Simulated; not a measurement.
LaSb:

```
La Sb
1.0
     4.17050    0.00000    0.00000
     0.00000    4.17050    0.00000
     0.00000    0.00000    3.50371
La Sb
1 1
Direct
  0.00000 0.00000 0.00000
  0.50000 0.50000 0.50000
```

The cell comes from a database or a generator and needn't be the stable form of this composition.

* Program: an electronic-structure code
* Task: single point
* Functional: PBE
* Potentials or basis: built-in PAW
* Cutoff: 420 eV (not typed: the program's choice for these potentials)
* k mesh: 7 × 7 × 8
* Occupations: fermi-dirac, width 0.05 eV
* Spin: no spin polarisation

On this cell: pressure -0.1 GPa; largest force under 0.003 eV/Å; band gap on the k mesh none (metal or under the smearing width).

The same run follows on a disturbed copy (atoms moved at random, drawn with an rms of 0.05 Å):

```
La Sb
1.0
     4.17050    0.00000    0.00000
     0.00000    4.17050    0.00000
     0.00000    0.00000    3.50371
La Sb
1 1
Direct
  0.99562 0.99092 0.99844
  0.51019 0.50122 0.50144
```

**Question.** What does the disturbed cell give?

**Answer.** The energy (extrapolated to zero smearing) moves by +4.4 meV/atom; pressure 0.0 GPa; largest force 0.238 eV/Å; band gap on the k mesh none (metal or under the smearing width).

Forces in eV/Å, atoms in the order of the input:
```
La   0.194  0.138  0.007
Sb  -0.194 -0.138 -0.007
```

Stress tensor (GPa, compression positive):
```
 0.13  0.13  0.01
 0.13  0.16  0.01
 0.01  0.01 -0.24
```

Cost: of two timed runs behind this (PBE single point; inputs of 2 atoms), the shorter took 2.6 s of wall time and the longer 12 s, on 2 threads of Arm Neoverse V1. Launch command: `dft run input.yaml --threads 2 --pin off --max-ram 5120MiB --backend cpu --events-out ev --progress --plain --runs-dir out`. The hosts were shared with other jobs. The program was a development build.
